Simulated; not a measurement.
**What is wrong with this input? (InAgS2)**

Someone meant to compute InAgS2 with PBE, plane waves and PAW and wrote this input.

```yaml
crystal:
  lattice:
    - [1.8799455725, 1.0853870823, 6.4547556852]
    - [-1.8799455725, 1.0853870823, 6.4547556852]
    - [0.0, -2.1707741647, 6.4547556852]
  atoms:
    - { symbol: In, position: [0.0, 0.0, 0.0] }
    - { symbol: Ag, position: [0.5, 0.5, 0.5] }
    - { symbol: S, position: [0.735, 0.735, 0.735] }
    - { symbol: S, position: [0.265, 0.265, 0.265] }
basis:
  ecutwfc: 110
kpoints:
  mp_grid: { grid: [9, 9, 9] }
hamiltonian:
  xc: pbe
scf:
  occupations: { method: gaussian, width: 0.02 }
output:
  forces: true
  stress: true
  eigenvalues: true
```

Output, shortened (HF is the Harris–Foulkes energy, dr2 the density residual in eV):

```text
Pseudopotential: In, paw, valence charge 13, recommended cutoff 420 eV (normal)
Pseudopotential: Ag, paw, valence charge 19, recommended cutoff 420 eV (normal)
Pseudopotential: S, paw, valence charge 6, recommended cutoff 420 eV (normal)
Crystal: 4 atoms, lattice volume = 79.024 Å³
Basis set: ecut = 110 eV, 221 PW (Γ), FFT grids on a1−a3, a2−a3, a3, exchange–correlation on 30×30×48 points (8 copies of the dense FFT grid, shifted against one another)
Bands: 27, of which v1, the nominal top of the filled ones, is band 22 counted from 1 (21 counted from 0)
Symmetry: 12 space group operations
Space group: R-3m (ITA 166), of the structure as read, at distance tolerance 4.3e-5 Å
k-points: 85 of 729
Initial density: superposition of atomic densities, corrected by the library's trained network
SCF iter   1: HF=-14737.712054 eV  Δρ=7.57e-1  dr2=4.22e2
SCF iter   2: HF=-14650.422161 eV  Δρ=5.19e-1  dr2=2.09e2
SCF iter   3: HF=-14570.413690 eV  Δρ=1.48e-1  dr2=3.54e1
SCF iter   4: HF=-14563.375207 eV  Δρ=6.93e-2  dr2=8.51e0
   ...
SCF iter  10: HF=-14560.367339 eV  Δρ=1.20e-4  dr2=9.31e-6
SCF iter  11: HF=-14560.367338 eV  Δρ=2.12e-5  dr2=7.68e-7
SCF iter  12: F=-14560.367338 eV  HF=-14560.367338 eV  Δρ=6.60e-6  dr2=5.37e-8
SCF 1 converged in 12 iterations: F = -14560.367338 eV  dr2 = 5.37e-8
SCF converged after 12 iterations
Free energy (F): -14560.367338 eV
E sigma→0 (E₀):  -14560.367023 eV
Entropy (-TS):   -0.000629 eV (-0.157 meV/atom)
Fermi energy:    10.778643 eV
--- Forces (eV/Å), atoms counted from 1 ---
  atom   1  In     0.00000000     0.00000000    -0.00000000
  atom   2  Ag     0.00000000     0.00000000     0.00000000
  atom   3  S      0.00000000    -0.00000000     4.28014949
  atom   4  S      0.00000000     0.00000000    -4.28014949
--- Stress (GPa, compression-positive) ---
      -16.165610       0.000000       0.000000
        0.000000     -16.165610       0.000000
        0.000000       0.000000     -28.817212
  P = ⅓ Tr σ = -20.3828 GPa (-203.828 kbar)
```

Question: The run finished without an error. What is wrong all the same?

Answer: The fault is a cutoff far under the potentials' need. The plane waves can't represent the pseudo-wavefunctions. The cure is the recommended cutoff.

Mended input, as a difference:

```diff
 basis:
-  ecutwfc: 110
+  ecutwfc: 420
```

Result of the mended run: a pressure of 7.17 GPa, a largest force of 1.901 eV/Å, a gap on the mesh of 0.65 eV. The faulty run's energy lay 108 eV per atom higher.

Cost: of two timed runs behind this (PBE single point; inputs of 4 atoms), the shorter needed 1.4 s of wall time and the longer 4.5 s, on 2 threads (processor not recorded). The program was a development build.
